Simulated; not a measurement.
# NbAs: enthalpy against pressure

NbAs, I4_1md, a = 3.439 Å, c = 11.593 Å. The structure is a COD entry; whether it is the stable form wasn't checked. The program: PBEsol, PAW, 420 eV, Γ-centred 18×18×18 mesh on 4 atoms, Gaussian smearing 0.10 eV; no spin polarisation. Cell and atoms are relaxed at each pressure, and no other structure is tried, so the rows at high pressure may lie past a change of phase. y is the enthalpy over the state at zero pressure; there V0 = 17.142 Å³/atom. The pressures are the targets, met within 0.07 GPa.

```tsv
P (GPa)	y (eV/atom)
-2.0	-0.2152
0.0	0.0000
2.0	0.2128
5.0	0.5277
10.0	1.0420
20.0	?
40.0	3.9172
```

Q: Fit y = c1 P + c2 P² + c3 P³ to the other rows, say what c1 and c2 mean, and predict the missing value.

A: Least squares on the rows shown. y = 0.10698 P − 0.00029596 P² + 1.7401×10⁻⁶ P³. Since dH/dP = V, c1 is V0: 0.10698 eV/GPa × 160.2 = 17.138 Å³ against 17.142; c2 = −V0/(2B0) gives B0 = 181 GPa, where a Birch–Murnaghan fit to the volumes of the same runs (not shown) gives 175 GPa. At P = 20.0 the fit asked for gives 2.0351 eV/atom. The run gave 2.0367 eV/atom, so the fit is 0.0016 eV/atom too low, 0.039 % of the span of the series, against an rms of 0.00008 eV/atom on the fitted rows. With a term in P⁴ added, a fit to the same known rows predicts 2.0361 eV/atom, so most of the miss is curvature that the known rows already hold.

Timing: 6 of the runs behind this (inputs of 4 atoms) needed 3.1 to 3.5 min of wall time each (median 3.3 min), on one thread of Intel Xeon 6975P-C (Granite Rapids). Launch command: `dft run input.yaml --threads 1 --pin off --max-ram 2560MiB --backend cpu --events-out ev --progress --plain --runs-dir out`. The hosts were shared, and the program was a development build.
